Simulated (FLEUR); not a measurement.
# CuCl (P6_3mc) in FLEUR: band structure with PBEsol

Aim: the band structure of CuCl with PBEsol.

Everything below comes from runs of FLEUR MaX-R8.1 (later development tree). Logs are shortened: lines on timing, memory, paths and dates and some standing lists are left out, and cuts for length are marked.

### 1 Starting point

The structure is hexagonal, space group P6_3mc (No. 186). The conventional cell has a = 3.910 Å, b = 3.910 Å, c = 6.420 Å, α = 90.00°, β = 90.00°, γ = 120.00°. Around Cu (site symmetry 3m) lie 4 Cl at 2.38 to 2.47 Å. Around Cl (site symmetry 3m) lie 4 Cu at 2.38 to 2.47 Å.

### 2 Band structure, PBEsol

File inp.xml:

```xml
<?xml version="1.0" encoding="UTF-8" standalone="no"?>
<fleurInput fleurInputVersion="0.39">
   <comment>
      CuCl                                                                                                
   </comment>
   <calculationSetup>
      <cutoffs Kmax="5.03" Gmax="15.6" GmaxXC="15.6" numbands="0"/>
      <scfLoop itmax="60" minDistance="0.00001" maxIterBroyd="15" imix="Anderson" alpha="0.05" precondParam="0.0" spinf="2.0" sdNocoIR="T"/>
      <coreElectrons ctail="T" frcor="F" kcrel="0" coretail_lmax="0"/>
      <xcFunctional name="PBEs" relativisticCorrections="F"/>
      <magnetism jspins="1"/>
      <soc l_soc="F" theta="0.0" phi="0.0" spav="F"/>
      <expertModes spex="0" secvar="F"/>
      <geometryOptimization l_f="F" forcealpha="1.0" forcemix="BFGS" epsdisp="0.00001" epsforce="0.00001"/>
      <ldaU l_linMix="F" mixParam="0.05" spinf="1.0"/>
   </calculationSetup>
   <cell>
      <bzIntegration valenceElectrons="52.0" mode="hist" fermiSmearingEnergy="0.00183747">
         <kPointListSelection listName="default-1"/>
         <!-- k-points included here -->
         <xi:include xmlns:xi="http://www.w3.org/2001/XInclude" href="kpts.xml"> </xi:include>
      </bzIntegration>
      <!-- symmetry operations included here -->
      <xi:include xmlns:xi="http://www.w3.org/2001/XInclude" href="sym.xml"> </xi:include>
      <bulkLattice scale="1.0">
[... 33 lines left out ...]
         <lo type="SCLO" l="0" n="3" eDeriv="2"/>
         <lo type="SCLO" l="1" n="3" eDeriv="2"/>
         <lo type="SCLO" l="2" n="3" eDeriv="2"/>
         <lo type="SCLO" l="3" n="4" eDeriv="2"/>
      </species>
   </atomSpecies>
   <atomGroups>
      <atomGroup species="Copper (Cu)">
         <relPos label="                   1">-1.000/3.000 1.000/3.000 1.000/2.000</relPos>
         <relPos label="                   2">1.000/3.000 -1.000/3.000 .0000000000</relPos>
         <force calculate="T" relaxXYZ="TTT"/>
      </atomGroup>
      <atomGroup species="Chlorine (Cl)">
         <relPos label="                   3">-1.000/3.000 1.000/3.000 -.1150000000</relPos>
         <relPos label="                   4">1.000/3.000 -1.000/3.000 .3850000000</relPos>
         <force calculate="T" relaxXYZ="TTT"/>
      </atomGroup>
   </atomGroups>
   <output dos="F" band="F" slice="F">
      <checks vchk="F" cdinf="F"/>
      <bandDOS minEnergy="-.5*Htr" maxEnergy="0.5*Htr" sigma="0.015" storeEVData="T"/>
      <vacuumDOS vacdos="F" integ="F" star="F" nstars="0" locx1="0.0" locy1="0.0" locx2="0.0" locy2="0.0" nstm="0" tworkf="0.0"/>
      <unfoldingBand unfoldBand="F" supercellX="1" supercellY="1" supercellZ="1"/>
      <plotting iplot="0" polar="F">
         <plot TwoD="T" vec1="  1.0  0.0  0.0" vec2="  0.0  1.0  0.0" vec3="  0.0  0.0  1.0" zero="  0.0  0.0  0.0" file="plot"/>
      </plotting>
      <chargeDensitySlicing numkpt="0" minEigenval="0.0" maxEigenval="0.0" nnne="0" pallst="F"/>
      <specialOutput eonly="F"/>
      <moessbauerParams electricFieldGradient="T" isomerShift="T" coreHyperfine="T" valenceHyperfine="T"/>
      <magneticCircularDichroism mcd="F" energyLo="-10.0" energyUp="0.0"/>
   </output>
  <!-- We include the file relax.xml here to enable relaxations (see documentation) -->
  <xi:include xmlns:xi="http://www.w3.org/2001/XInclude" href="relax.xml"> <xi:fallback/> </xi:include>
</fleurInput>
```

File crystal.txt:

```
CuCl
&input cartesian=F /
3.9100000000  0.0000000000  0.0000000000
-1.9550000000  3.3861593288  0.0000000000
0.0000000000  0.0000000000  6.4200000000
1.8897261246
1.0 1.0 1.0

4
29 0.6666666666  0.3333333332  0.5000000000
29 0.3333333332  0.6666666666  0.0000000000
17 0.6666666666  0.3333333332  0.8850000000
17 0.3333333332  0.6666666666  0.3850000000

&kpt div1=8 div2=8 div3=4 gamma=T /
```

File inp.xml (bands):

```
<?xml version="1.0" encoding="UTF-8" standalone="no"?>
<fleurInput fleurInputVersion="0.39">
   <comment>
      CuCl                                                                                                
   </comment>
   <calculationSetup>
      <cutoffs Kmax="5.03" Gmax="15.6" GmaxXC="15.6" numbands="0"/>
      <scfLoop itmax="60" minDistance="0.00001" maxIterBroyd="15" imix="Anderson" alpha="0.05" precondParam="0.0" spinf="2.0" sdNocoIR="T"/>
      <coreElectrons ctail="T" frcor="F" kcrel="0" coretail_lmax="0"/>
      <xcFunctional name="PBEs" relativisticCorrections="F"/>
      <magnetism jspins="1"/>
      <soc l_soc="F" theta="0.0" phi="0.0" spav="F"/>
      <expertModes spex="0" secvar="F"/>
      <geometryOptimization l_f="F" forcealpha="1.0" forcemix="BFGS" epsdisp="0.00001" epsforce="0.00001"/>
      <ldaU l_linMix="F" mixParam="0.05" spinf="1.0"/>
   </calculationSetup>
   <cell>
      <bzIntegration valenceElectrons="52.0" mode="hist" fermiSmearingEnergy="0.00183747">
         <kPointListSelection listName="path-1"/>
         <!-- k-points included here -->
         <xi:include xmlns:xi="http://www.w3.org/2001/XInclude" href="kpts.xml"> </xi:include>
      </bzIntegration>
      <!-- symmetry operations included here -->
      <xi:include xmlns:xi="http://www.w3.org/2001/XInclude" href="sym.xml"> </xi:include>
      <bulkLattice scale="1.0">
         <bravaisMatrix>
[... 34 lines left out ...]
         <lo type="SCLO" l="2" n="3" eDeriv="2"/>
         <lo type="SCLO" l="3" n="4" eDeriv="2"/>
      </species>
   </atomSpecies>
   <atomGroups>
      <atomGroup species="Copper (Cu)">
         <relPos label="                   1">-1.000/3.000 1.000/3.000 1.000/2.000</relPos>
         <relPos label="                   2">1.000/3.000 -1.000/3.000 .0000000000</relPos>
         <force calculate="T" relaxXYZ="TTT"/>
      </atomGroup>
      <atomGroup species="Chlorine (Cl)">
         <relPos label="                   3">-1.000/3.000 1.000/3.000 -.1150000000</relPos>
         <relPos label="                   4">1.000/3.000 -1.000/3.000 .3850000000</relPos>
         <force calculate="T" relaxXYZ="TTT"/>
      </atomGroup>
   </atomGroups>
   <output dos="F" band="T" slice="F">
      <checks vchk="F" cdinf="F"/>
      <bandDOS minEnergy="-.5*Htr" maxEnergy="0.5*Htr" sigma="0.015" storeEVData="T"/>
      <vacuumDOS vacdos="F" integ="F" star="F" nstars="0" locx1="0.0" locy1="0.0" locx2="0.0" locy2="0.0" nstm="0" tworkf="0.0"/>
      <unfoldingBand unfoldBand="F" supercellX="1" supercellY="1" supercellZ="1"/>
      <plotting iplot="0" polar="F">
         <plot TwoD="T" vec1="  1.0  0.0  0.0" vec2="  0.0  1.0  0.0" vec3="  0.0  0.0  1.0" zero="  0.0  0.0  0.0" file="plot"/>
      </plotting>
      <chargeDensitySlicing numkpt="0" minEigenval="0.0" maxEigenval="0.0" nnne="0" pallst="F"/>
      <specialOutput eonly="F"/>
      <moessbauerParams electricFieldGradient="T" isomerShift="T" coreHyperfine="T" valenceHyperfine="T"/>
      <magneticCircularDichroism mcd="F" energyLo="-10.0" energyUp="0.0"/>
   </output>
  <!-- We include the file relax.xml here to enable relaxations (see documentation) -->
  <xi:include xmlns:xi="http://www.w3.org/2001/XInclude" href="relax.xml"> <xi:fallback/> </xi:include>
</fleurInput>
```

Potentials or basis: all-electron, FLAPW.

Launch:

```sh
inpgen -f crystal.txt -profile fastHighL
# inp.xml edited to the form shown
mpirun -n 4 fleur_MPI -pe_per_kpt 1
mpirun -n 4 fleur_MPI -pe_per_kpt 1   # second run, on inp.xml (bands)
```

Log:

```text
Welcome to FLEUR        (www.flapw.de)
      MaX-Release 8.1          (www.max-centre.eu)

 ========== k-point set info ==========
 Selected k-point list: default-1
 k-point list type: mesh
 8 x 8 x 4
 Number of k points: 30

 ------------Calculation Setup---------------------------
 Number of MPI-tasks      :            4
 Number of PE/node        :            4
 Number of OMP-threads    :            1
 Using exactly            1  PE per kpt
 k-points in parallel     :            4
 pe's per k-point         :            1
 No of k-point loops      :            7
 Info/Warning             : your k-point parallelism is not fully load-balanced
 Using exactly            1  PE per kpt
 Using exactly            1  PE per kpt
 Eigenvalue solver        :       lapack
 Using exactly            1  PE per kpt
 Number of basis functions:         1384
 Approximate size of matrices (H+S) per k-point:         0.057 GB
 --------------------------------------------------------
 Iteration:     1   Distance:       8.42399411 me/bohr^3
 Iteration:     2   Distance:       6.20372653 me/bohr^3
 Iteration:     3   Distance:       3.45943232 me/bohr^3
 Iteration:     4   Distance:       3.39527610 me/bohr^3
 Iteration:     5   Distance:       1.42294400 me/bohr^3
 Iteration:     6   Distance:       0.50906424 me/bohr^3
 Iteration:     7   Distance:       0.51326736 me/bohr^3
 Iteration:     8   Distance:       0.05288095 me/bohr^3
 Iteration:     9   Distance:       0.05027375 me/bohr^3
 Iteration:    10   Distance:       0.00650529 me/bohr^3
 Iteration:    11   Distance:       0.00600672 me/bohr^3
 Iteration:    12   Distance:       0.00185894 me/bohr^3
 Iteration:    13   Distance:       0.00029693 me/bohr^3
 Iteration:    14   Distance:       0.00017775 me/bohr^3
 Iteration:    15   Distance:       0.00005605 me/bohr^3
 Iteration:    16   Distance:       0.00004635 me/bohr^3
 Iteration:    17   Distance:       0.00002607 me/bohr^3
 Iteration:    18   Distance:       0.00000964 me/bohr^3

 ********************************************************************
 Run finished successfully
 Stop message:
   all done
 ********************************************************************
```

Wall time 5 min (4 MPI ranks of Intel Xeon 6975P-C (Granite Rapids), shared host).

Results:

| Item | Value |
| --- | --- |
| Free energy | -115078.7391 eV |
| Band gap on the k mesh | 0.34 eV, direct |
| Band gap along the path | 0.34 eV, direct |
| Valence electrons inside the program's atomic spheres | Cu 17.74; Cl 4.86 (radii Cu 2.21, Cl 1.95 bohr) |

Levels at the corners of the path, in eV from the valence-band top:
```
point  band 24  band 25  band 26  band 27  band 28  band 29
    Γ    -0.23     0.00     0.00     0.34     2.44     6.38
    M    -1.00    -0.58    -0.57     3.11     3.79     4.64
    K    -0.98    -0.78    -0.78     4.37     4.37     4.59
    Γ    -0.23     0.00     0.00     0.34     2.44     6.38
    A    -0.23    -0.23    -0.23     1.94     1.94     5.60
    L    -0.80    -0.77    -0.77     3.16     3.16     5.05
    H    -1.06    -0.75    -0.75     4.11     4.11     5.58
    A    -0.23    -0.23    -0.23     1.94     1.94     5.60
    L    -0.80    -0.77    -0.77     3.16     3.16     5.05
    M    -1.00    -0.58    -0.57     3.11     3.79     4.64
    K    -0.98    -0.78    -0.78     4.37     4.37     4.59
    H    -1.06    -0.75    -0.75     4.11     4.11     5.58
```

Core levels (eV from the Fermi level):
| atom | levels |
| --- | --- |
| 1 Cu | 1s1/2 -8837.3, 2s1/2 -1057.6, 2p1/2 -926.4, 2p3/2 -905.9 |
| 2 Cu | 1s1/2 -8837.3, 2s1/2 -1057.6, 2p1/2 -926.4, 2p3/2 -905.9 |
| 3 Cl | 1s1/2 -2741.7, 2s1/2 -247.3, 2p1/2 -187.7, 2p3/2 -186.0 |
| 4 Cl | 1s1/2 -2741.7, 2s1/2 -247.3, 2p1/2 -187.7, 2p3/2 -186.0 |
